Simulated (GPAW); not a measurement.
The system is NbRu3.

```
Ru Nb
1.0
     3.88511    0.00000    0.00000
     0.00000    3.88511    0.00000
     0.00000    0.00000    3.88511
Ru Nb
3 1
Direct
  0.50000 0.00000 0.50000
  0.50000 0.50000 0.00000
  0.00000 0.50000 0.50000
  0.00000 0.00000 0.00000
```

The cell comes from a database or a generator and needn't be the stable form of this composition.

| Item | Value |
| --- | --- |
| Program | GPAW 26.7.0 |
| Task | relaxation of cell and atoms |
| Functional | PBEsol |
| Potentials or basis | PAW data sets generated in the run's folder for this functional |
| Cutoff | 600 eV |
| Basis | pw |
| k mesh | 7 × 7 × 7 |
| Occupations | fermi-dirac, width 0.05 eV |
| Spin | no spin polarisation |

At the start: pressure -8.1 GPa; volume 14.66 Å³/atom.

Task: How do energy, volume and symmetry change on relaxing?

Result: Over 4 steps the energy falls by 10.6 meV/atom and the volume is 14.23 Å³/atom (-2.9 %); space group Pm-3m (No. 221, to 0.05 Å).

Step by step:
| step | energy change (eV) | largest force (eV/Å) | pressure (GPa) | volume (Å³) |
| --- | --- | --- | --- | --- |
| 1 | 0.0000 | 0.0000 | -8.14 | 58.64 |
| 2 | -0.0201 | 0.0000 | -6.06 | 58.18 |
| 3 | -0.0423 | 0.0000 | 0.24 | 56.88 |
| 4 | -0.0424 | 0.0000 | -0.01 | 56.93 |

Final structure:
```cif
data_structure
_symmetry_space_group_name_H-M 'P 1'
_symmetry_Int_Tables_number 1
_cell_length_a 3.8469
_cell_length_b 3.8469
_cell_length_c 3.8469
_cell_angle_alpha 90.000
_cell_angle_beta 90.000
_cell_angle_gamma 90.000
_cell_volume 56.93
loop_
_atom_site_label
_atom_site_type_symbol
_atom_site_fract_x
_atom_site_fract_y
_atom_site_fract_z
_atom_site_occupancy
Ru1 Ru 0.50000 0.00000 0.50000 1
Ru2 Ru 0.50000 0.50000 0.00000 1
Ru3 Ru 0.00000 0.50000 0.50000 1
Nb1 Nb 0.00000 0.00000 0.00000 1
```

Caveat: the real-space grid changes only in steps as the cell moves.

Time and hardware: the PBEsol cell relaxation behind this (4 atoms in its input) took 2.1 min of wall time on one thread of Intel Xeon Platinum 8488C (Sapphire Rapids). The host was shared with other jobs, which can slow a run.
